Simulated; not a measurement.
## LaSF

Level of theory: DFT, PBE, scalar-relativistic, no spin polarisation; plane waves to 420 eV with PAW datasets, 8×8×4 k-mesh, Gaussian smearing of 0.05 eV. The datasets are the program's generated set soft_2.

```
CELL_PARAMETERS angstrom
4.05661 0.00000 0.00000
0.00000 4.05661 0.00000
0.00000 0.00000 7.02577
ATOMIC_POSITIONS crystal
La 0.50000 0.00000 0.23169
La 0.00000 0.50000 0.76831
S 0.50000 0.00000 0.64942
S 0.00000 0.50000 0.35058
F 0.00000 0.00000 0.00000
F 0.50000 0.50000 0.00000
```

The chain of runs began from a cell as deposited in COD, expanded in volume.

Cell and atoms are those of this level's equilibrium.

Path: Γ–X–M–Γ–Z–R–A–Z | X–R | M–A, with Γ = (0.000, 0.000, 0.000), X = (0.000, 0.500, 0.000), M = (0.500, 0.500, 0.000), Z = (0.000, 0.000, 0.500), R = (0.000, 0.500, 0.500), A = (0.500, 0.500, 0.500) in reciprocal vectors of the calculation's cell.

Problem. Is it a metal or an insulator, and if it has a gap, where are the band edges on this path?

Solution. An insulator with a gap of 1.49 eV on the path, the valence band topping at Γ and the conduction band bottoming at Γ; the smallest direct gap is 1.49 eV.

Bands as a text map, energy in eV from the Fermi level (dashes), each leg drawn with the same width:
```
  2.86 |******           ******************           ****                 
  2.57 |*******************************************************************
  2.29 |******************************* ***********************************
  2.00 |*** *             * ****       **             **                   
  1.71 |   *                    ***   **               **                  
  1.43 |                   *       ****                 **                 
  1.14 |  *                       ***                    *                 
  0.86 |**                  ******                                         
  0.57 |                                                                   
  0.29 |                                                                   
  0.00 |-------------------------------------------------------------------
 -0.29 |                                                                   
 -0.57 |                                                                   
 -0.86 |*****              ***********                  **                 
 -1.14 |  *  *       ****** *   **   *****       ********          ********
 -1.43 |   *  *    **  * *        ***  *  *     *  * **  *                 
 -1.71 |   **  ******  **              ** ***********  *  *********    ****
 -2.00 |*** ***  *   *** * ************* *   **     *** **         ****    
 -2.29 |  *******         **            *****        * ** *********        
 -2.57 |   ***            **          ****            **                   
 -2.86 |***  ****       *** ************  *         *** ********           
 -3.14 |         ******* *              *************           ***********
 -3.43 |                *                                                  
 -3.71 |                                                                   
 -4.00 |                                                                   
 -4.29 |                                                                   
 -4.57 |                                                                   
 -4.86 |****       ********************        ***********         ********
        Γ      X      M      Γ      Z      R      A      ZX       RM      A
```

Formal charges La³⁺, S²⁻, F⁻ balance and leave closed shells on every ion, so a band insulator is expected, and the gap is 1.49 eV.

Within 0.6 eV of the edges the projected states are 81 % S 3p at the top of the valence band and 72 % La 5d at the bottom of the conduction band. Crossing the gap moves an electron from the anion's filled p shell to the metal's empty orbitals, as in polar semiconductors.

Cost: 8.1 s on 4 threads of AMD EPYC 9R45 96-Core Processor (Zen 5), with other jobs on the host, peak memory 0.76 GiB.

Semilocal functionals underestimate band gaps, commonly by a third or more. No spin–orbit coupling, a notable omission for heavy elements.
